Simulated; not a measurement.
**MgCr2O4: starts and ends of a spin-polarised SCF**

Wanted: the lowest electronic state of MgCr2O4 in this cell. One SCF may end in a higher state, so several starts are tried. The cell (14 atoms) is MgCr₂O₄ in its deposited structure (space group Fd-3m). Source: COD entry 9006195.

Method: DFT LDA+U, PAW, plane waves, scalar-relativistic; U − J = 3.7 eV on Cr d.

## (1) The structure to begin with

The structure is cubic, space group Fd-3m (No. 227). Conventional cell: a = 8.334 Å, b = 8.334 Å, c = 8.334 Å, α = 90.00°, β = 90.00°, γ = 90.00°. Around Mg (site symmetry -43m) lie 4 O at 1.97 Å. Cr (site symmetry -3m) is surrounded by 6 O at 1.99 Å. Around O (site symmetry 3m) lie 1 Mg at 1.97 Å and 3 Cr at 1.99 Å.

As a file:

```
CELL_PARAMETERS angstrom
0.00000 4.16705 4.16705
4.16705 0.00000 4.16705
4.16705 4.16705 0.00000
ATOMIC_POSITIONS crystal
Mg 0.75000 0.75000 0.75000
Mg 0.50000 0.50000 0.50000
Cr 0.12500 0.12500 0.12500
Cr 0.62500 0.12500 0.12500
Cr 0.12500 0.12500 0.62500
Cr 0.12500 0.62500 0.12500
O 0.88650 0.88650 0.88650
O 0.90950 0.36350 0.36350
O 0.88650 0.88650 0.34050
O 0.36350 0.90950 0.36350
O 0.34050 0.88650 0.88650
O 0.36350 0.36350 0.36350
O 0.88650 0.34050 0.88650
O 0.36350 0.36350 0.90950
```

Atoms are counted from 1 in the order of input.yaml (O14 and so on).

First come: parallel moments, plain SCF; opposed moments +---, plain SCF; no spin polarisation; spin on, no moments given (the program may seed its own), plain SCF; opposed moments ++--, plain SCF. What is tried next depends on their ends.

“Plain SCF” means no search for lower states. 

The total moment includes the space between the atomic spheres.

## (2) Parallel moments, plain SCF

input.yaml reads:

```yaml
crystal:
  lattice:
    - [0.0, 4.16705, 4.16705]
    - [4.16705, 0.0, 4.16705]
    - [4.16705, 4.16705, 0.0]
  atoms:
    - { symbol: Mg, position: [0.75, 0.75, 0.75] }
    - { symbol: Mg, position: [0.5, 0.5, 0.5] }
    - { symbol: Cr, position: [0.125, 0.125, 0.125], spin: 3.0 }
    - { symbol: Cr, position: [0.625, 0.125, 0.125], spin: 3.0 }
    - { symbol: Cr, position: [0.125, 0.125, 0.625], spin: 3.0 }
    - { symbol: Cr, position: [0.125, 0.625, 0.125], spin: 3.0 }
    - { symbol: O, position: [0.8865, 0.8865, 0.8865] }
    - { symbol: O, position: [0.9095, 0.3635, 0.3635] }
    - { symbol: O, position: [0.8865, 0.8865, 0.3405] }
    - { symbol: O, position: [0.3635, 0.9095, 0.3635] }
    - { symbol: O, position: [0.3405, 0.8865, 0.8865] }
    - { symbol: O, position: [0.3635, 0.3635, 0.3635] }
    - { symbol: O, position: [0.8865, 0.3405, 0.8865] }
    - { symbol: O, position: [0.3635, 0.3635, 0.9095] }
magnetization:
  spin_polarized: true
hamiltonian:
  xc: lda
  pseudopotentials: { kind: paw }
  hubbard: { sites: [{ species: Cr, l: d, u_eff: 3.7 }] }
basis:
  ecutwfc: 420
kpoints:
  mp_grid: { grid: [3, 3, 3] }
scf:
  occupations: { method: fermi_dirac, width: 0.03 }
  lower_state_search: "off"
output:
  forces: true
  stress: true
  write_density: true
  write_potential: true
  elf: true
  volumetric_format: npy
```

Launch:

```sh
> dft run input.yaml --threads 4 --pin off --max-ram 9216MiB --backend cpu --events-out ev --progress --plain --runs-dir out
```

Output:

```text
Mg: projections on atomic orbitals take those of the free atom [He] 2s2 2p6 3s2, of charge +0.00 (hamiltonian.pseudopotentials.projection_atoms); the dataset's partial waves leave at most 2.0e-8 of an orbital's norm unspanned inside its sphere
Cr: projections on atomic orbitals take those of the free atom [Ne] 3s2 3p6 3d5 4s1, of charge +0.00 (hamiltonian.pseudopotentials.projection_atoms); the dataset's partial waves leave at most 7.0e-7 of an orbital's norm unspanned inside its sphere
O: projections on atomic orbitals take those of the free atom [He] 2s2 2p4, of charge +0.00 (hamiltonian.pseudopotentials.projection_atoms); the dataset's partial waves leave at most 1.9e-8 of an orbital's norm unspanned inside its sphere
Engine: dft, aarch64-unknown-linux-gnu
Pseudopotentials: kind: paw
Pseudopotential: Mg, paw, valence charge 10, recommended cutoff 420 eV (normal), Mg.paw
Pseudopotential: Cr, paw, valence charge 14, recommended cutoff 420 eV (normal), Cr.paw
Pseudopotential: O, paw, valence charge 6, recommended cutoff 420 eV (normal), O.paw
Functional definition: SPW92
  exchange = slater_x
  correlation = pw_c
Crystal: 14 atoms, lattice volume = 144.716 Å³
Basis set: ecut = 420 eV, 2741 PW (Γ)
Bands: 82, of which v1, the nominal top of the filled ones, is band 62 counted from 1 (61 counted from 0)
Symmetry: 48 space group operations
Space group: Fd-3m (ITA 227), of the structure as read, at distance tolerance 5.3e-5 Å
Magnetic group: BNS 227.128 (UNI 1630), of the structure as read, at distance tolerance 5.3e-5 Å
k-points: 4 of 27
Non-local potential: Mg, projectors of the file, l = 0: 3, l = 1: 2, l = 2: 1
Non-local potential: Cr, projectors of the file, l = 0: 3, l = 1: 2, l = 2: 3, l = 3: 1
Non-local potential: O, projectors of the file, l = 0: 2, l = 1: 2, l = 2: 1
PAW form: soft (Blöchl's): semilocal exchange-correlation on the pseudo side does not see the compensation charge
PAW frozen core: Mg, regenerated for the run's functional, and the local potential with it (the file was generated under x = pbe(κ = 0.804, μ = 0.2195149727645171), c = pbe(β = 0.06672455060314922))
PAW frozen core: Cr, regenerated for the run's functional, and the local potential with it (the file was generated under x = pbe(κ = 0.804, μ = 0.2195149727645171), c = pbe(β = 0.06672455060314922))
PAW frozen core: O, regenerated for the run's functional, and the local potential with it (the file was generated under x = pbe(κ = 0.804, μ = 0.2195149727645171), c = pbe(β = 0.06672455060314922))
PAW one-centre angular grid: Mg, 110 points (default); XC on 64 Gauss nodes
PAW one-centre angular grid: Cr, 590 points (default); XC on 64 Gauss nodes
PAW one-centre angular grid: O, 110 points (default); XC on 64 Gauss nodes
Initial density: superposition of atomic densities (chi_scale 0.1, normalization cell, long waves kept (reshape's long-wave potential 0.01 eV rms))
Starting moments: Σ|m| = 12 μB on 4 of 14 sites
Initial wavefunctions: pseudopotential atomic-orbital guess
Functional: x = slater, c = lda
iter 1 solved again at ethr=2.35e-3 eV; its pass at ethr=3.10e-3 eV (dr2=2.92e0 eV) is discarded
SCF iter   1: F=—  HF=-21535.109494 eV  |F-HF|=—  |Δ(HF+E_count)|=         —  Δρ=5.51e-2 (↑5.51e-2 ↓4.86e-2)  dr2=2.92e0  dr2_m=2.50e0  M=12.000 μB ∫|m|=13.506 μB  β_m=0.30  ethr=2.35e-3  ⟨swp⟩=1.4  Hψ=3311  notcnv=0
Mixer restart at iter 1: flushing history
preconditioner: auto → Resta (q_TF=auto, 2.659 Å⁻¹)  ε∞=6.4  [insulator: Δε(μ)=1.360 eV  Ē_g=11.569 eV  σ=0.030 eV  W_gap=1.00  n_scr=58 (ndim 8)  ℏωp=26.9 eV  f_vac=0.000  D(μ)=0.00/eV (n_scr^D=0)  ε∞_Penn≈6.4]
spin=Collinear: Resta preconditioning applied to the charge; magnetization (m = ρ↑ − ρ↓) channel mixes plain (no charge-response kernel on spin).
spin-set hold released at iteration 1 (the charge has settled, or the pull on large starting moments outlasts its swing): the magnetisation degrees of freedom join the quasi-Newton model from the next iteration; the mixer history was flushed
SCF iter   2: F=—  HF=-21537.166064 eV  |F-HF|=—  |Δ(HF+E_count)|=    2.06e0  Δρ=3.88e-2 (↑3.88e-2 ↓3.52e-2)  dr2=1.80e0  dr2_m=1.19e0  M=12.000 μB ∫|m|=13.348 μB  β_m=0.65  ethr=2.35e-3  ⟨swp⟩=2.0  Hψ=816  notcnv=0
SCF iter   3: F=—  HF=-21539.486221 eV  |F-HF|=—  |Δ(HF+E_count)|=    2.32e0  Δρ=7.14e-3 (↑4.19e-3 ↓7.14e-3)  dr2=1.00e-1  dr2_m=1.09e-2  M=12.000 μB ∫|m|=12.859 μB  β_m=0.70  ethr=1.45e-3  ⟨swp⟩=2.4  Hψ=1211  notcnv=0  defer=23
SCF iter   4: F=—  HF=-21539.489482 eV  |F-HF|=—  |Δ(HF+E_count)|=   3.26e-3  Δρ=5.83e-3 (↑5.83e-3 ↓1.76e-3)  dr2=7.67e-2  dr2_m=8.57e-3  M=12.000 μB ∫|m|=12.744 μB  β_m=0.68  ethr=8.07e-5  ⟨swp⟩=2.2  Hψ=1299  notcnv=0  defer=74
SCF iter   5: F=—  HF=-21539.481635 eV  |F-HF|=—  |Δ(HF+E_count)|=   7.85e-3  Δρ=1.45e-3 (↑7.55e-4 ↓1.45e-3)  dr2=6.52e-3  dr2_m=5.63e-4  M=12.000 μB ∫|m|=12.695 μB  β_m=0.79  ethr=6.18e-5  ⟨swp⟩=2.2  Hψ=961  notcnv=0  defer=74
SCF iter   6: F=—  HF=-21539.482206 eV  |F-HF|=—  |Δ(HF+E_count)|=   5.71e-4  Δρ=3.01e-4 (↑2.63e-4 ↓3.01e-4)  dr2=6.12e-4  dr2_m=2.41e-5  M=12.000 μB ∫|m|=12.657 μB  β_m=0.88  ethr=5.26e-6  ⟨swp⟩=1.6  Hψ=725  notcnv=0  defer=74
SCF iter   7: F=—  HF=-21539.482265 eV  |F-HF|=—  |Δ(HF+E_count)|=   5.88e-5  Δρ=1.52e-4 (↑1.52e-4 ↓9.58e-5)  dr2=6.07e-5  dr2_m=1.72e-6  M=12.000 μB ∫|m|=12.647 μB  β_m=0.94  ethr=4.94e-7  ⟨swp⟩=2.4  Hψ=971  notcnv=0  defer=74
SCF iter   8: F=—  HF=-21539.482267 eV  |F-HF|=—  |Δ(HF+E_count)|=   1.74e-6  Δρ=4.93e-5 (↑3.85e-5 ↓4.93e-5)  dr2=7.58e-6  dr2_m=2.09e-7  M=12.000 μB ∫|m|=12.648 μB  β_m=0.89  ethr=4.90e-8  ⟨swp⟩=2.2  Hψ=1082  notcnv=0  defer=74
SCF iter   9: F=—  HF=-21539.482265 eV  |F-HF|=—  |Δ(HF+E_count)|=   1.22e-6  Δρ=1.86e-5 (↑1.86e-5 ↓8.37e-6)  dr2=1.09e-6  dr2_m=5.49e-8  M=12.000 μB ∫|m|=12.648 μB  β_m=0.94  ethr=6.11e-9  ⟨swp⟩=2.0  Hψ=884  notcnv=0  defer=74
SCF iter  10: F=—  HF=-21539.482265 eV  |F-HF|=—  |Δ(HF+E_count)|=   2.45e-9  Δρ=8.77e-6 (↑8.77e-6 ↓3.75e-6)  dr2=2.44e-7  dr2_m=1.00e-8  M=12.000 μB ∫|m|=12.648 μB  β_m=0.97  ethr=8.83e-10  ⟨swp⟩=2.1  Hψ=871  notcnv=0  defer=74
SCF iter  11: F=-21539.482265 eV  HF=-21539.482265 eV  |F-HF|=5.35e-10  |Δ(HF+E_count)|=   3.32e-8  Δρ=7.19e-7 (↑5.07e-7 ↓7.19e-7)  dr2=1.97e-9  dr2_m=1.13e-10  M=12.000 μB ∫|m|=12.648 μB  ethr=8.06e-11  ⟨swp⟩=13.1  Hψ=3813  notcnv=0
SCF 1 converged in 11 iterations: F = -21539.482265 eV  dr2 = 1.97e-9
SCF converged after 11 iterations
Magnetization: 12.0000 μB (68.0000 up, 56.0000 down)
Absolute magnetization: 12.6520 μB (∫|ρ↑−ρ↓|, with the PAW one-centre terms)
Spin contamination: 0.1308 ħ² per cell (⟨S²⟩ above its minimum at these occupations)
Per-site moments (μB) at R_I (Å): [(0.00501923725727246, 0.8127854842497261), (0.005019237257272619, 0.8127854842497267), (2.4846925897111753, 0.821823259051493), (2.4846925897111722, 0.821823259051493), (2.484692589711176, 0.821823259051493), (2.4846925897111753, 0.821823259051493), (-0.02556584493929513, 0.8127854842497261), (-0.02556584493929522, 0.8127854842497267), (-0.025565844939295198, 0.8127854842497265), (-0.025565844939295146, 0.8127854842497267), (-0.02556584493929514, 0.8127854842497265), (-0.02556584493929536, 0.8127854842497267), (-0.025565844939295077, 0.8127854842497265), (-0.02556584493929508, 0.8127854842497267)]
Free energy (F): -21539.482265 eV
Harris-Foulkes:  -21539.482265 eV  (|F-HF|=5.35e-10)
Internal energy: -21539.482265 eV  (E = F + TS)
E sigma→0 (E₀):  -21539.482265 eV
Fermi energy:    10.905829 eV
--- Per-component energies (eV) ---
  E_band       = -1622.435228
  E_kinetic    = 2914.580962
  E_local      = -12330.175102  (includes V_loc(G=0)·N_el)
  E_nonlocal   = 931.175412
  E_hartree    = 4856.500054
  E_xc         = -1189.734658
  E_vxc        = -1529.182719  (∫ρ·V_xc dr)
  E_hubbard    = 7.885033  (on-site DFT+U / exact-exchange correction)
  E_vhub       = -16.584362  (the Hubbard potential's part of the band-sum identity)
  E_paw        = -6283.869174  (= ΣΔE_a)
  E_vpaw       = -1305.272002  (= ΣTr[D̂ρ^β])
  E_aug_tail   = 0.021880  (compensation charges beyond the density's cutoff)
  E_ewald      = -10448.403502
  E_core_change = 2.536830  (= ΣΔE_core)
  E_smearing   = -0.000000  (= −TS)
  E_closure    = 0.000000  (closes the sum)
  Σ components = -21539.482265   (vs F -21539.482265, Δ=0.00e0)
--- Forces (eV/Å), atoms counted from 1 ---
  atom   1  Mg     0.00000000     0.00000000    -0.00000000
  atom   2  Mg     0.00000000    -0.00000000    -0.00000000
  atom   3  Cr     0.00000000    -0.00000000    -0.00000000
  atom   4  Cr     0.00000000    -0.00000000    -0.00000000
  atom   5  Cr     0.00000000    -0.00000000     0.00000000
  atom   6  Cr     0.00000000    -0.00000000     0.00000000
  atom   7  O      0.08917898     0.08917898     0.08917898
  atom   8  O     -0.08917898     0.08917898     0.08917898
  atom   9  O     -0.08917898    -0.08917898     0.08917898
  atom  10  O      0.08917898    -0.08917898     0.08917898
  atom  11  O      0.08917898    -0.08917898    -0.08917898
  atom  12  O     -0.08917898    -0.08917898    -0.08917898
  atom  13  O     -0.08917898     0.08917898    -0.08917898
  atom  14  O      0.08917898     0.08917898    -0.08917898
  max |Σ_I F_I| component: 2.78e-17 eV/Å
--- Stress (GPa, compression-positive) ---
       -4.296751      -0.000000       0.000000
       -0.000000      -4.296751       0.000000
        0.000000       0.000000      -4.296751
  P = ⅓ Tr σ = -4.2968 GPa (-42.968 kbar)
--- Band table (eV; the first three rows and the last of 8) ---
  k-point 0 ↑: bands = ["-63.1131", "-63.1116", "-62.0900", "-62.0668", "-62.0668", "-62.0668", "-33.9440", "-33.8137", "-33.8137", "-33.8137", "-33.7521", "-33.7521", "-33.6927", "-33.6927", "-33.6927", "-33.6859", "-33.6859", "-33.6859", "-30.5547", "-30.5547", "-30.5547", "-30.5523", "-30.5523", "-30.5523", "-9.0611", "-7.6320", "-7.5954", "-7.5954", "-7.5954", "-7.4064", "-7.4064", "-7.4064", "1.8205", "2.8353", "2.8353", "2.8353", "4.3062", "4.6780", "4.6780", "4.7680", "4.7680", "5.7070", "5.7070", "5.7070", "5.7420", "5.7420", "5.7420", "6.7120", "6.7120", "6.7120", "7.2599", "7.2599", "7.2599", "7.2682", "7.2682", "8.0800", "8.0800", "8.0800", "8.1400", "8.1400", "8.1400", "8.3779", "8.3779", "8.3779", "8.5934", "9.0328", "9.0328", "9.0328", "13.1737", "13.1737", "13.1737", "13.3312", "13.3312", "13.4249", "13.4249", "13.4249", "13.7227", "17.0345", "17.0345", "17.0345", "17.9003", "17.9003"]
  k-point 1 ↑: bands = ["-63.1126", "-63.1120", "-62.0855", "-62.0678", "-62.0657", "-62.0657", "-33.9144", "-33.8057", "-33.7994", "-33.7994", "-33.7447", "-33.7447", "-33.7340", "-33.7111", "-33.7111", "-33.6904", "-33.6904", "-33.6859", "-30.5547", "-30.5547", "-30.5546", "-30.5525", "-30.5522", "-30.5522", "-8.7858", "-7.9393", "-7.5937", "-7.5891", "-7.5891", "-7.4773", "-7.4126", "-7.4126", "2.3862", "3.3343", "3.3343", "3.4473", "4.1011", "4.4378", "4.4378", "4.5496", "4.5496", "5.4519", "5.5648", "5.6116", "5.6116", "5.8345", "5.8345", "6.1282", "6.2945", "6.2945", "6.5806", "6.6759", "6.6759", "7.5002", "7.7291", "7.7291", "7.9165", "7.9165", "8.3739", "8.5139", "8.6054", "8.6054", "8.7117", "8.7117", "8.7877", "8.9957", "8.9957", "9.2513", "12.9527", "12.9527", "12.9861", "12.9861", "12.9870", "13.2589", "13.3179", "13.3179", "14.9462", "16.4428", "17.2525", "17.2525", "18.8373", "19.3307"]
  k-point 2 ↑: bands = ["-63.1124", "-63.1119", "-62.0823", "-62.0702", "-62.0651", "-62.0651", "-33.8978", "-33.8262", "-33.7842", "-33.7842", "-33.7531", "-33.7363", "-33.7297", "-33.7205", "-33.7205", "-33.7031", "-33.6887", "-33.6887", "-30.5550", "-30.5550", "-30.5539", "-30.5530", "-30.5520", "-30.5520", "-8.6827", "-7.9609", "-7.6234", "-7.5927", "-7.5927", "-7.5347", "-7.4226", "-7.4226", "2.5966", "3.2957", "3.6446", "3.6446", "3.9836", "4.1937", "4.6159", "4.7280", "4.7822", "5.0972", "5.0972", "5.8108", "5.8764", "5.9388", "5.9388", "6.0236", "6.0236", "6.1119", "6.1497", "6.7002", "6.7980", "6.7980", "7.6585", "7.6585", "8.0354", "8.2460", "8.2953", "8.4575", "8.6012", "8.6012", "8.6891", "8.6891", "9.0447", "9.1241", "9.3540", "9.3540", "12.4001", "12.4258", "12.7409", "12.7409", "13.2007", "13.2007", "13.2931", "13.3343", "15.6578", "17.1072", "17.5081", "17.5081", "18.8108", "19.6424"]
  k-point 3 ↓: bands = ["-63.1057", "-63.1050", "-59.1011", "-59.0954", "-59.0856", "-59.0840", "-31.0383", "-30.9814", "-30.9116", "-30.9060", "-30.8657", "-30.8491", "-30.8387", "-30.8181", "-30.8107", "-30.8105", "-30.8036", "-30.7844", "-30.5485", "-30.5478", "-30.5471", "-30.5464", "-30.5456", "-30.5455", "-8.3408", "-8.0530", "-7.7264", "-7.5132", "-7.5127", "-7.3530", "-7.3507", "-7.3396", "4.4177", "4.4935", "4.8781", "4.8845", "5.0033", "5.0587", "5.1840", "5.4035", "5.5690", "5.6306", "5.8715", "6.2010", "6.2843", "6.2926", "6.4234", "6.6125", "6.6182", "6.6314", "7.1631", "7.1838", "7.1974", "7.3778", "7.5275", "7.8456", "13.2305", "13.4598", "13.5737", "13.6056", "13.8023", "13.8218", "14.1225", "14.1438", "14.3043", "14.3186", "14.3615", "14.3684", "14.3721", "14.3762", "14.6316", "14.8525", "15.0175", "15.0499", "15.0913", "15.1738", "16.7583", "17.1946", "17.5166", "17.8768", "20.0835", "20.2867"]
Occupation matrices written to <dir>
```

It took 4.1 s on 4 threads of Arm Neoverse V2, shared host; peak memory 0.59 GiB.

End: ferromagnetic, site moments Cr3 2.48, Cr4 2.48, Cr5 2.48, Cr6 2.48 μB, total 12.00 μB per cell, a gap of 3.01 eV on the k-mesh.

Density in a lattice plane of the grid's cell (edges 5.89 and 5.89 Å, at 0.341 of the third edge), which holds O. It is the smooth density of the valence electrons, not physical close to the nuclei.

Ten even steps from ' ' (0.05 e/Å³) to '@' (7.27 e/Å³):
```
            ::++%%%%++::            ..==****==..
..          ..--##@@%%==..          ..--%%@@%%==
::            ..--++**==..            ..==%%%%**
::                ..::::..              ..--====
..                                          ....
                                                
                                                
                                                
                                                
            ........                  ........  
..          ::==++==::                ::==++==::
::          ::++%%%%++::              ..++%%%%**
==..        ..--##@@##==..            ..::**@@%%
==::          ..::++**==..              ..::++**
::..              ..::::..                  ..::
                                                
                                                
                                                
            ........                            
            ::==++--..              ..::::::..  
```
Columns run along the first of these edges and rows up along the second, over one cell in 24 and 20 even steps from the bottom left corner. Atoms in the plane (fractional): O at (0.91, 0.36), O at (0.36, 0.36), O at (0.89, 0.89), O at (0.36, 0.91).

Spin density (up less down) in a lattice plane of the grid's cell (edges 5.89 and 5.89 Å, at 0.341 of the third edge), which holds O.

Ten even steps from ' ' (-0.08 e/Å³) to '@' (0.14 e/Å³):
```
==++****++==--..    ..--==++****++==--::    ::--
--====++====--::......::--====++====--::      ..
::----======----------------========--::..      
::::----------------====----------------::::::::
------------------------------------------------
========----------------------------------======
****++====------------------------------====++**
%%@@%%**====------------------------------==++##
%%@@@@##++==--------------------------------==++
++##%%##++==----------------------------------==
==++****++==--::::--==----------------==--::::--
::--======--::..  ::====--------------====--  ..
..::--====----::    ..--------------------::    
..::--======----::....::------------------::....
------========------::--------------------------
================================--------========
****++==============++++****++====------====++**
%%%%##++====------==++**%%@@%%**====------==++##
%%@@@@##++==--::::--==++##@@@@##++==--------==**
++##%%##++==--......--==++##%%##++==--::::::--==
```
Columns run along the first of these edges and rows up along the second, over one cell in 24 and 20 even steps from the bottom left corner. Atoms in the plane (fractional): O at (0.91, 0.36), O at (0.36, 0.36), O at (0.89, 0.89), O at (0.36, 0.91).

(Part 1 of 3 ends here.)
